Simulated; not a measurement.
# Sn: a relaxation

The task is a relaxation on Sn. The structure is shown as the input types it.

Program: an electronic-structure code. Level of theory: DFT, PBE, PAW with the program's default frozen-core files, scalar-relativistic. These are calculated values, not measurements.

## Step 1: Running it

Contents of input.yaml:

```yaml
crystal:
  lattice:
    - [-2.8600427783, 2.8600427783, 1.5612643401]
    - [2.8600427783, -2.8600427783, 1.5612643401]
    - [2.8600427783, 2.8600427783, -1.5612643401]
  atoms:
    - { symbol: sn, position: [0.0, 0.0, 0.0] }
    - { symbol: Sn, position: [0.75, 0.25, 0.5] }
kpoints:
  mp_grid: { grid: [12, 12, 12] }
scf:
  occupations: { method: fermi_dirac, width: 0.05 }
  max_iter: 50
hamiltonian:
  xc: pbe
  pseudopotentials: { kind: paw }
output:
  forces: true
  stress: true
  efg: { contact_densities: true }
relax:
  f_tol: 0.005
  max_steps: 80
  cell: {}
```

The run is started by

```console
dft run input.yaml --threads 1 --pin off --max-ram 2048MiB --backend cpu --events-out ev --progress --plain --runs-dir out
```

The log of the run:

```text
Error: YAML parse error: error: line 7 column 17: `sn` is not an element symbol (H … Og, case-exact)
 --> <input>:7:17
  |
5 |     - [2.8600427783, 2.8600427783, -1.5612643401]
6 |   atoms:
7 |     - { symbol: sn, position: [0.0, 0.0, 0.0] }
  |                 ^ `sn` is not an element symbol (H … Og, case-exact)
8 |     - { symbol: Sn, position: [0.75, 0.25, 0.5] }
9 | kpoints:
  |
```

Run time: 0.04 s. Hardware: 1 thread of AMD EPYC 7R43 (Zen 3), shared host.

## Step 2: Reading the log

The run ended at the input check. The line that matters: «line 7 column 17: `sn` is not an element symbol (H … Og, case-exact)»

An atom's symbol is no element symbol as the program reads them.

Fix: mend the symbol.

## Step 3: The mended run

Other changes include scf.max_iter.

input.yaml, as its differences from that of step 1:

```diff
@@ -6,3 +6,3 @@
   atoms:
-    - { symbol: sn, position: [0.0, 0.0, 0.0] }
+    - { symbol: Sn, position: [0.0, 0.0, 0.0] }
     - { symbol: Sn, position: [0.75, 0.25, 0.5] }
@@ -12,3 +12,2 @@
   occupations: { method: fermi_dirac, width: 0.05 }
-  max_iter: 50
 hamiltonian:
```

The run is started by

```console
dft run input.yaml --threads 1 --pin off --max-ram 2048MiB --backend cpu --events-out ev --progress --plain --runs-dir out
```

From the output:

```text
[...]
Basis set: ecut = 420 eV, 1005 PW (Γ), exchange–correlation on 60×60×60 points (8 copies of the dense FFT grid, shifted against one another)
[...]
k-points: 163 of 1728
[...]
SCF iter   1: F=—  HF=-12048.243900 eV  |F-HF|=—  |Δ(HF+E_count)|=         —  Δρ=1.05e-3  dr2=2.87e-4  ethr=1.77e-3  ⟨swp⟩=6.1  Hψ=14954  notcnv=0
preconditioner: auto → Kerker (q_TF=auto, 2.468 Å⁻¹)  [metal: Δε(μ)=0.023 eV  Ē_g=20.527 eV  σ=0.050 eV  W_gap=0.11  n_scr=16 (ndim 8)  ℏωp=27.5 eV  f_vac=0.000  D(μ)=0.87/eV (n_scr^D=4)]
SCF iter   2: F=—  HF=-12048.242813 eV  |F-HF|=—  |Δ(HF+E_count)|=   1.09e-3  Δρ=6.83e-4  dr2=1.68e-4  ethr=1.02e-6  ⟨swp⟩=2.0  Hψ=6552  notcnv=0
[...]
relax step   1: F+E_penalty+E_count = -12048.24284563 eV  Δ(F+E_penalty+E_count) = +0.000e0 eV  max|allowed force component| = 3.469e-18 eV/Å  Δτ_max = 0.0000 Å  P = +6.536 GPa  Ω = 51.084 Å³  (6 SCF iters, dr2 threshold 1.00e-7 eV, accepted)
[...]
Basis set: ecut = 420 eV, 1157 PW (Γ), exchange–correlation on 60×60×60 points (8 copies of the dense FFT grid, shifted against one another)
[...]
relax step   2: F+E_penalty+E_count = -12048.33692019 eV  Δ(F+E_penalty+E_count) = -9.407e-2 eV  max|allowed force component| = 3.469e-18 eV/Å  Δτ_max = 0.0000 Å  P = -1.467 GPa  Ω = 58.722 Å³  energy of the carried Pulay correction = -1.719e-3 eV  (6 SCF iter
[...]
Basis set: ecut = 420 eV, 1129 PW (Γ), exchange–correlation on 60×60×60 points (8 copies of the dense FFT grid, shifted against one another)
[...]
relax step   3: F+E_penalty+E_count = -12048.34612240 eV  Δ(F+E_penalty+E_count) = -9.202e-3 eV  max|allowed force component| = 6.939e-18 eV/Å  Δτ_max = 0.0000 Å  P = -0.303 GPa  Ω = 57.157 Å³  energy of the carried Pulay correction = -1.386e-3 eV  (5 SCF iter
[...]
relax step   4: F+E_penalty+E_count = -12048.34656310 eV  Δ(F+E_penalty+E_count) = -4.407e-4 eV  max|allowed force component| = 1.041e-17 eV/Å  Δτ_max = 0.0000 Å  P = -0.021 GPa  Ω = 56.818 Å³  energy of the carried Pulay correction = -1.310e-3 eV  (3 SCF iter
[...]
relax step   5: F+E_penalty+E_count = -12048.34657535 eV  Δ(F+E_penalty+E_count) = -1.225e-5 eV  max|allowed force component| = 8.674e-19 eV/Å  Δτ_max = 0.0000 Å  P = -0.002 GPa  Ω = 56.793 Å³  energy of the carried Pulay correction = -1.306e-3 eV  (4 SCF iter
Basis set: ecut = 420 eV, 1129 PW (Γ), exchange–correlation on 64×64×64 points (8 copies of the dense FFT grid, shifted against one another)
[...]
SCF iter   5: F=—  HF=-12048.347784 eV  |F-HF|=—  |Δ(HF+E_count)|=  1.67e-10  Δρ=2.99e-7  dr2=4.46e-11  ethr=2.00e-12  ⟨swp⟩=2.0  Hψ=5234  notcnv=0
SCF iter   6: F=-12048.347784 eV  HF=-12048.347784 eV  |F-HF|=5.46e-12  |Δ(HF+E_count)|=  7.28e-12  Δρ=7.31e-8  dr2=3.77e-12  ethr=1.00e-12  ⟨swp⟩=5.5  Hψ=11302  notcnv=0
[...]
relax step   6: F+E_penalty+E_count = -12048.34778358 eV  Δ(F+E_penalty+E_count) = -1.208e-3 eV  max|allowed force component| = 5.204e-18 eV/Å  Δτ_max = 0.0000 Å  P = -0.009 GPa  Ω = 56.793 Å³  stress off target by 9.13e-3 GPa  SCF on the basis re-selected at 
[...]
SCF converged after 6 iterations
Free energy (F): -12048.347784 eV
[...]
E sigma→0 (E₀):  -12048.343631 eV
[...]
Fermi energy:    10.070106 eV
[...]
  P = ⅓ Tr σ = -0.0087 GPa (-0.087 kbar)
[...]
--- Relaxed structure (5 steps of the walk, 5 accepted, 1 SCFs on fresh bases) ---
[...]
```

Run time: 40 s. Hardware: 1 thread of AMD EPYC 7R43 (Zen 3), shared host.

## Step 4: Results

| quantity | value |
| --- | --- |
| first try | refused |
| cause | no such element symbol |
| second try | converged |
| energy (zero set by the potentials) | -12048.3478 eV |
| pressure | -0.01 GPa |
| gap on the mesh | none (metal on this mesh) |
| largest force | 0.000 eV/Å |

What this shows: With the input mended the run converges.
